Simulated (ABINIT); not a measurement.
Input of an ABINIT 10.8.3 (patched build) run:

run.abi

```
# Pseudopotentials
pp_dirpath "./"
pseudos "As.upf, Al.upf"

# Structure
acell 4.0027900669 4.0027900669 4.0027900669 Angstrom
rprim
     0.0000000000     0.7071067812     0.7071067812
     0.7071067812     0.0000000000     0.7071067812
     0.7071067812     0.7071067812     0.0000000000
ntypat 2
znucl 33 13
natom 2
typat 1 2
xred
     0.7500000000     0.7500000000     0.7500000000
     0.0000000000     0.0000000000     0.0000000000

# Plane-wave basis
ecut 1034.032677 eV

# k points
kptopt 1
ngkpt 6 6 6
nshiftk 1
shiftk 0.0 0.0 0.0

# Exchange and correlation
ixc 11

# Bands and occupations
nband 13
occopt 3
tsmear 0.00183747

# SCF cycle
nstep 100
tolvrs 1.0e-10

# Output
iomode 3
prtwf 0
prtden 0
prteig 0
prtebands 0
enunit 2
```

Potentials or basis: PseudoDojo NC SR PBE v0.4.1 standard.

Launch:

```bash
$ abinit run.abi > log 2>&1
```

(1) What does it give for the band gap on the k mesh?

## Answers

(1) 1.44 eV, indirect (least direct gap 2.04 eV).

Time and hardware: the PBE single point behind this (2 atoms in its input) needed 29 s of wall time on one thread of Arm Neoverse V1. The host was shared with other jobs, which can slow a run.
